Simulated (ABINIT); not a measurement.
# SiC (Moissanite 3C) (F-43m) in ABINIT: a series of runs, part 2 of 2

ABINIT 10.8.3 (patched build).

**5. Relaxation of cell and atoms, LDA**

run.abi reads:

```
# Pseudopotentials
pp_dirpath "./"
pseudos "Si.upf, C.upf"

# Structure
acell 3*1.0 Angstrom
rprim
     0.0000000000     2.1790000000     2.1790000000
     2.1790000000     0.0000000000     2.1790000000
     2.1790000000     2.1790000000     0.0000000000
ntypat 2
znucl 14 6
natom 2
typat 1 2
chkprim 0
chksymtnons 0
tolsym 1.0e-6
xred
            0.0            0.0            0.0
            3/4            3/4            3/4

# Plane-wave basis
ecut 41.0
ecutsm 0.5

# k points
kptopt 1
ngkpt 8 8 8
nshiftk 1
shiftk 0.0 0.0 0.0

# Exchange and correlation
ixc 7

# Bands and occupations
nband 8
occopt 3
tsmear 0.05 eV

# SCF cycle
nstep 80
tolvrs 1.0e-12

# Output
iomode 3
prteig 0
prtebands 0
prtwf 0
prtden 0

# Relaxation
ionmov 2
optcell 2
ntime 50
tolmxf 2.0e-5
dilatmx 1.08
```

Potentials or basis: PseudoDojo NC SR LDA v0.4 stringent.

Launch:

```console
> abinit run.abi > log 2>&1
```

It converged, with:

```yaml
Free_energy: -280.7336 eV
Relaxed_volume: 10.12 Å³/atom
Relaxed_cell: a = 3.059 Å, b = 3.059 Å, c = 3.059 Å, α = 60.00°, β = 60.00°, γ = 60.00°
Space_group_after_relaxing_to_0.05_Å: F-43m (No. 216)
Energy_gained_by_relaxing: 3.5 meV/atom
Ionic_steps: 4
Pressure_after_relaxing: 0.0 GPa
Band_gap_on_the_k_mesh: 1.31 eV, indirect (least direct gap 4.55 eV)
```

Step by step:
```tsv
step	energy change (eV)	largest force (eV/Å)	pressure (GPa)	volume (Å³)
1	0.0000	0.0000	-4.87	20.69
2	-0.0063	0.0000	-1.65	20.39
3	-0.0070	0.0000	0.04	20.23
4	-0.0070	0.0000	0.00	20.24
```

Final structure:
```
Si C
1.0
     0.00000    2.16290    2.16290
     2.16290    0.00000    2.16290
     2.16290    2.16290    0.00000
Si C
1 1
Direct
  0.00000 0.00000 0.00000
  0.75000 0.75000 0.75000
```

**6. Single point, LDA (cell relaxed)**

run.abi reads:

```
# Pseudopotentials
pp_dirpath "./"
pseudos "Si.upf, C.upf"

# Structure
acell 3*1.0 Angstrom
rprim
     0.0000000000     2.1628959000     2.1628959000
     2.1628959000     0.0000000000     2.1628959000
     2.1628959000     2.1628959000     0.0000000000
ntypat 2
znucl 14 6
natom 2
typat 1 2
xred
     0.0000000000     0.0000000000     0.0000000000
     0.7500000000     0.7500000000     0.7500000000
chkprim 0
chksymtnons 0
tolsym 1.0e-6

# Plane-wave basis
ecut 41.0

# k points
kptopt 1
ngkpt 8 8 8
nshiftk 1
shiftk 0.0 0.0 0.0

# Exchange and correlation
ixc 7

# Bands and occupations
nband 8
occopt 3
tsmear 0.00183747

# SCF cycle
nstep 100
tolvrs 1.0e-10

# Output
iomode 3
prtwf 0
prteig 0
prtebands 0
enunit 1
prtden 1
prtvha 1
prtvclmb 1
prtpot 1
prtelf 1
```

Potentials or basis: PseudoDojo NC SR LDA v0.4 stringent.

Launch:

```console
> abinit run.abi > log 2>&1
```

run.abo:

```text
.Version 10.8.3 of ABINIT
 Symmetries : space group F-4 3 m (#216); Bravais cF (face-center cubic)
================================================================================
 Values of the parameters that define the memory need of the present run
     intxc =       0    ionmov =       0      iscf =       7    lmnmax =       6
     lnmax =       6     mgfft =      36  mpssoang =       3    mqgrid =    3001
     natom =       2  nloc_mem =       1    nspden =       1   nspinor =       1
    nsppol =       1      nsym =      24    n1xccc =    2501    ntypat =       2
    occopt =       3   xclevel =       1
       mpw =        1732          nfft =       46656          nkpt =          29
================================================================================
================================================================================

--------------------------------------------------------------------------------
------------- Echo of variables that govern the present computation ------------
--------------------------------------------------------------------------------
 -outvars: echo values of preprocessed input variables --------
            acell      1.8897261259E+00  1.8897261259E+00  1.8897261259E+00 Bohr
              amu      2.80855000E+01  1.20110000E+01
          chkprim           0
      chksymtnons           0
             ecut      4.10000000E+01 Hartree
           enunit           1
              ixc           7
         kptrlatt        8    0    0      0    8    0      0    0    8
          kptrlen      4.62423045E+01
            natom           2
            nband           8
            ngfft          36      36      36
[... 178 lines left out ...]
kinetic             :  5.97292758880078E+00
hartree             :  1.14763820018633E+00
xc                  : -3.79526459356939E+00
Ewald energy        : -1.05435338344776E+01
psp_core            :  6.45624916547430E-01
local_psp           : -4.03767342442076E+00
non_local_psp       :  2.93507145866056E-01
internal            : -1.03167740010671E+01
'-kT*entropy'       : -1.44024155390677E-09
total_energy        : -1.03167740025074E+01
total_energy_eV     : -2.80733722194724E+02
band_energy         :  4.14960928850476E-01
...

 Cartesian components of stress tensor (hartree/bohr^3)
  sigma(1 1)=  2.72243618E-06  sigma(3 2)=  0.00000000E+00
  sigma(2 2)=  2.72243618E-06  sigma(3 1)=  0.00000000E+00
  sigma(3 3)=  2.72243618E-06  sigma(2 1)=  0.00000000E+00

-Cartesian components of stress tensor (GPa)         [Pressure= -8.0097E-02 GPa]
- sigma(1 1)=  8.00968378E-02  sigma(3 2)=  0.00000000E+00
- sigma(2 2)=  8.00968378E-02  sigma(3 1)=  0.00000000E+00
- sigma(3 3)=  8.00968378E-02  sigma(2 1)=  0.00000000E+00

== END DATASET(S) ==============================================================
================================================================================

 -outvars: echo values of variables after computation  --------
            acell      1.8897261259E+00  1.8897261259E+00  1.8897261259E+00 Bohr
           etotal     -1.0316774003E+01
            fcart     -0.0000000000E+00 -0.0000000000E+00 -0.0000000000E+00
                      -0.0000000000E+00 -0.0000000000E+00 -0.0000000000E+00
            rprim      0.0000000000E+00  2.1628959000E+00  2.1628959000E+00
                       2.1628959000E+00  0.0000000000E+00  2.1628959000E+00
                       2.1628959000E+00  2.1628959000E+00  0.0000000000E+00
           strten      2.7224361833E-06  2.7224361833E-06  2.7224361833E-06
                       0.0000000000E+00  0.0000000000E+00  0.0000000000E+00
           xangst      0.0000000000E+00  0.0000000000E+00  0.0000000000E+00
                       3.2443438500E+00  3.2443438500E+00  3.2443438500E+00
             xred      0.0000000000E+00  0.0000000000E+00  0.0000000000E+00
                       7.5000000000E-01  7.5000000000E-01  7.5000000000E-01
 Calculation completed.
```

Results:

| Property | Result |
| --- | --- |
| Free energy | -280.7337 eV |
| Pressure | -0.1 GPa |
| Band gap on the k mesh | 1.31 eV, indirect (least direct gap 4.55 eV) |
| Valence electrons inside the program's atomic spheres | Si 2.00; C 4.28 |

Levels at points of the mesh, in eV from the valence-band top:
```
           k point  band 1  band 2  band 3  band 4  band 5  band 6  band 7  band 8
(0.00, 0.00, 0.00)  -15.50    0.00    0.00    0.00    6.55    7.36    7.36    7.36
(0.50, 0.00, 0.00)  -11.80   -8.69   -1.06   -1.06    5.59    7.24    7.24   10.06
(0.50, 0.50, 0.00)  -10.29   -7.90   -3.24   -3.24    1.31    4.28   14.07   14.07
```

A k mesh can miss the band edges.

**7. Overview**

| task | level | potentials or basis | cell | cutoff (eV) | cell freedom (optcell) | optimiser (ionmov) | cutoff smearing ecutsm (Ha) | force stop (Ha/bohr) | gap on the mesh (eV) | pressure (GPa) | relaxed volume (Å³/atom) |
| --- | --- | --- | --- | --- | --- | --- | --- | --- | --- | --- | --- |
| relaxation of cell and atoms | PBEsol | PseudoDojo NC SR PBEsol v0.4.1 standard | relaxed | 1116 | 2 | 2 | 0.5 | 2e-05 | 1.24 | 0.0 | 10.34 |
| single point | PBEsol | PseudoDojo NC SR PBEsol v0.4.1 standard | cell relaxed | 1116 | - | - | - | - | 1.24 | -0.1 | - |
| single point | LDA | PseudoDojo NC SR LDA v0.4.1 standard | as given | 1007 | - | - | - | - | 1.33 | -5.2 | - |
| relaxation of cell and atoms | LDA | PseudoDojo NC SR LDA v0.4 stringent | relaxed | 1116 | 2 | 2 | 0.5 | 2e-05 | 1.31 | 0.0 | 10.12 |
| single point | LDA | PseudoDojo NC SR LDA v0.4 stringent | cell relaxed | 1116 | - | - | - | - | 1.31 | -0.1 | - |

Alike in all rows: no spin polarisation; k mesh 8 × 8 × 8; smearing fermi-dirac 0.05 eV.

Absolute energies hang on the potentials; compare differences alone.

**8. Against experiment**

Step 4. Against the measured gap of SiC, 2.4 eV (indirect; quoted in “Insight into the structural, elastic and electronic properties of a new orthorhombic 6O-SiC polytype”, 2020, pmc:7200658), the calculated 1.33 eV is off by -1.07 eV. The value is that of LDA on a finite k mesh, which can miss the band edges, without temperature or zero-point motion. Semilocal functionals fall short of measured gaps as a rule.
